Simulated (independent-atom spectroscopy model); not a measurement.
# SrLiSb: neutron scattering length density

Material: SrLiSb, density 4.387 g/cm³ (from a cell in the Crystallography Open Database). Calculated from tabulated bound coherent scattering lengths (real part) and cross sections, with absorption scaled as 1/v; nuclear scattering only.

Input settings:

```yaml
task: "neutron"
elements: ["Sr", "Li", "Sb"]
counts: [1, 1, 1]
density: 4.387   # g/cm^3
wavelength: 1.798   # A
hydrogen: "none present"
```

Wavelength 1.798 Å.

| Item | Value |
| --- | --- |
| Scattering length density | 1.31 × 10⁻⁶ Å⁻² |
| Critical q | 0.00810 Å⁻¹ |
| Absorption coefficient | 0.937 cm⁻¹ |
| Incoherent coefficient | 0.0120 cm⁻¹ |
| N × coherent cross section (no crystal structure) | 0.129 cm⁻¹ |
| 1/e length, absorption and incoherent | 10.5 mm |
| X-ray scattering length density at Cu Kα (rₑNΣf₁, Henke) | 31.5 × 10⁻⁶ Å⁻² |
